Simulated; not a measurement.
## InRh: the effect of functional

Crystal: InRh.

```xyz
2
Lattice="3.2381 0.0000 0.0000 0.0000 3.2381 0.0000 0.0000 0.0000 3.2381" Properties=species:S:1:pos:R:3 pbc="T T T"
In    1.6190    1.6190    1.6190
Rh    0.0000    0.0000    0.0000
```

The cell isn't the ideal one: volume scaled by 1.04.

Alike in all runs:

```yaml
Program: an electronic-structure code
Task: single point
Potentials_or_basis: built-in PAW
k_mesh: 8 × 8 × 8
Occupations: fermi-dirac, width 0.05 eV
Spin: no spin polarisation
```

| functional | cutoff | pressure (GPa) |
| --- | --- | --- |
| LDA | 420 eV (not typed: the program's choice for these potentials) | ? |
| PBEsol | 420 eV (not typed: the program's choice for these potentials) | -7.1 |
| r2SCAN | 500 eV (not typed: the program's choice for these potentials) | -5.0 |

Problem. What does the run with functional LDA give?

Solution. Pressure -11.4 GPa.

Caveats: the PAW data sets come from PBE, with cores solved anew for the run's functional, which leaves a small shift of forces and pressure.

Runs at the PBE level aren't shown here.

Wall time of the runs with 2 atoms in the input: LDA single point, 2.9 s; PBEsol single point, 4.1 s; r2SCAN single point, 6.6 s. They ran on 2 threads of Intel Xeon at 2.5 GHz (Skylake/Cascade Lake). The times give a sense of scale, and aren't a controlled comparison. The hosts were shared, and the program was a development build.
